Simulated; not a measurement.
**YbI2: the effect of functional**

Crystal: YbI2.

```
Yb I
1.0
     4.52547    0.00000    0.00000
    -2.26274    3.91917    0.00000
     0.00000    0.00000    7.74801
Yb I
1 2
Cartesian
  0.0000 0.0000 0.0000
  2.2627 1.3064 1.7889
  0.0000 2.6128 5.9591
```

The cell comes from a database or a generator and needn't be the stable form of this composition.

The cell isn't the ideal one: volume scaled by 1.02.

Alike in all runs:

```yaml
Program: an electronic-structure code
Task: single point
Potentials_or_basis: built-in PAW
k_mesh: 7 × 7 × 4
Occupations: fermi-dirac, width 0.05 eV
Spin: collinear spin, ferromagnetic start
Starting_moments: "[1.0, 0.0, 0.0] μB"
```

| functional | cutoff | gap on the mesh (eV) | pressure (GPa) | largest force (eV/Å) |
| --- | --- | --- | --- | --- |
| r2SCAN | 500 eV (not typed: the program's choice for these potentials) | 1.16 | -0.8 | 0.12 |
| LDA | 420 eV (not typed: the program's choice for these potentials) | 0.93 | -2.7 | 0.42 |
| PBEsol | 420 eV (not typed: the program's choice for these potentials) | ? | ? | ? |

Question: What does the run with functional PBEsol give?

Answer: gap on the mesh 0.95 eV; pressure -1.6 GPa; largest force 0.27 eV/Å.

Caveats: odd divisions of the mesh miss points on the zone boundary, where band edges often lie, so the gap on the mesh can be too wide; spin-orbit coupling is left out, which moves the levels of the heavy elements; without U or exact exchange the f levels are misplaced, which can shift volumes; the PAW data sets come from PBE, with cores solved anew for the run's functional, which leaves a small shift of forces and pressure; the starting moments weren't kept; the magnetic or orbital state may not be the lowest (some runs); this functional lacks dispersion, which binds the layers, so the pressure and a relaxed spacing across them are unreliable (some runs).

A k mesh can miss the band edges.

Runs at the PBE level aren't shown here.

Wall times with 3 atoms in the input: LDA single point, 18 s; PBEsol single point, 18 s; r2SCAN single point, 50 s. They ran on 2 threads of Intel Xeon at 2.7 GHz. Launch command: `dft run input.yaml --threads 2 --pin off --max-ram 5632MiB --backend cpu --events-out ev --progress --plain --runs-dir out`. This isn't a like-for-like benchmark. The hosts were shared with other jobs. The program was a development build.
